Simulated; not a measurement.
The system is Ti3Nb.

```
Nb Ti
1.0
    -1.97757    1.97757    4.49151
     1.97757   -1.97757    4.49151
     1.97757    1.97757   -4.49151
Nb Ti
1 3
Cartesian
  0.0000 0.0000 0.0000
  0.0000 0.0000 4.4915
  1.9776 0.0000 2.2458
  0.0000 1.9776 2.2458
```

The cell comes from a database or a generator and needn't be the stable form of this composition.

```yaml
Program: an electronic-structure code
Task: single point
Functional: PBEsol
Potentials_or_basis: built-in PAW
Cutoff: "420 eV (not typed: the program's choice for these potentials)"
k_mesh: 9 × 9 × 9
Occupations: fermi-dirac, width 0.05 eV
Spin: no spin polarisation
```

On this cell: pressure -5.0 GPa; largest force under 0.003 eV/Å; band gap on the k mesh none (metal or under the smearing width).

The same run follows on a disturbed copy (atoms moved at random, drawn with an rms of 0.05 Å):

```
Nb Ti
1.0
    -1.97757    1.97757    4.49151
     1.97757   -1.97757    4.49151
     1.97757    1.97757   -4.49151
Nb Ti
1 3
Direct
  0.00233 0.99366 0.99193
  0.50675 0.49713 0.00225
  0.25740 0.74508 0.50036
  0.74193 0.24022 0.48388
```

Problem. What changes?

Solution. The energy (extrapolated to zero smearing) moves by +2.7 meV/atom; pressure -5.0 GPa; largest force 0.306 eV/Å; band gap on the k mesh none (metal or under the smearing width).

Forces in eV/Å, atoms in the order of the input:
```
Nb   0.099  0.093 -0.034
Ti  -0.118 -0.149  0.021
Ti  -0.051 -0.242 -0.014
Ti   0.070  0.297  0.027
```

Stress tensor (GPa, compression positive):
```
-4.82  0.02  0.02
 0.02 -4.82 -0.06
 0.02 -0.06 -5.27
```

Caveats: the PAW data sets come from PBE, with cores solved anew for the run's functional, which leaves a small shift of forces and pressure.

Run times: of two timed runs behind this (PBEsol single point; inputs of 4 atoms), the shorter needed 5 s of wall time and the longer 51 s, on one thread of Intel Xeon at 2.3 GHz. Launch command: `dft run input.yaml --threads 1 --pin off --max-ram 3584MiB --backend cpu --events-out ev --progress --plain --runs-dir out`. The hosts were shared, and the program was a development build.
